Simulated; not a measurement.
# LaIrSi3 (LaSi3Ir-type): a single-point run

Wanted: a converged single-point run for LaIrSi3 (LaSi3Ir-type), and a check of what comes out. The structure is shown as the input types it.

Program: an electronic-structure code. Level of theory: DFT PBE, spin-orbit coupling, plane waves, PAW. These are calculated values, not measurements.

1 further run of the same task is left out (it didn't finish).

## 1. The system as given

The structure is tetragonal, space group I4mm (No. 107). The conventional cell has a = 4.299 Å, b = 4.299 Å, c = 9.885 Å, α = 90.00°, β = 90.00°, γ = 90.00°. Around La (site symmetry 4mm) lie 12 Si at 3.16 to 3.38 Å and 5 Ir at 3.41 Å. Si (site symmetry 2mm) has 2 Ir at 2.40 Å and 2 Si at 2.61 Å and 4 La at 3.17 to 3.38 Å as nearest neighbours. Si (site symmetry 4mm) is surrounded by 1 Ir at 2.39 Å and 4 Si at 2.61 Å and 4 La at 3.16 Å. Ir (site symmetry 4mm) is surrounded by 5 Si at 2.39 to 2.40 Å.

Structure file:

```
La Si Ir
1.0
    -2.14967    2.14967    4.94247
     2.14967   -2.14967    4.94247
     2.14967    2.14967   -4.94247
La Si Ir
1 3 1
Direct
  0.99866 0.99866 0.00000
  0.76232 0.26232 0.50000
  0.26232 0.76232 0.50000
  0.41217 0.41217 0.00000
  0.65404 0.65404 0.00000
```

## 2. The run

The input, input.yaml:

```yaml
crystal:
  lattice:
    - [-2.149669505, 2.149669505, 4.9424725113]
    - [2.149669505, -2.149669505, 4.9424725113]
    - [2.149669505, 2.149669505, -4.9424725113]
  atoms:
    - { symbol: La, position: [-0.0013430732, -0.0013430732, 0.0] }
    - { symbol: Si, position: [0.7623210262, 0.2623210262, 0.5] }
    - { symbol: Si, position: [0.2623210262, 0.7623210262, 0.5] }
    - { symbol: Si, position: [0.412165409, 0.412165409, 0.0] }
    - { symbol: Ir, position: [0.6540356119, 0.6540356119, 0.0] }
basis:
  ecutwfc: 420
  ecutrho_ratio: 4
kpoints:
  mp_grid: { grid: [1, 1, 1] }
hamiltonian:
  xc: pbe
scf:
  occupations: { method: gaussian, width: 0.05 }
  max_iter: 80
output:
  forces: true
  stress: true
magnetization:
  noncollinear: true
  spin_orbit: true
```

Command:

```console
$ dft run input.yaml --threads 4 --pin off --max-ram 8192MiB --backend cpu --events-out ev --progress --plain --runs-dir out
```

**Question.** How will this run end, and is anything wrong with its input?

The program finished normally. It gives a largest force of 2.9 eV/Å, which is large; a structure far from rest gives such values too, whatever the setting.

The suspect setting: kpoints.mp_grid.grid is [1, 1, 1]. One k-point can't sample the Brillouin zone of so small a cell.

Run again and compare: set kpoints.mp_grid.grid to [10, 10, 10].

One of the runs behind this (5 atoms in its input, 2 SCF iterations), took 4.3 min (wall time) on 4 threads of Arm Neoverse V1, with a peak memory of 2.5 GiB. The host was shared, so the time is rough. The program was a development build.
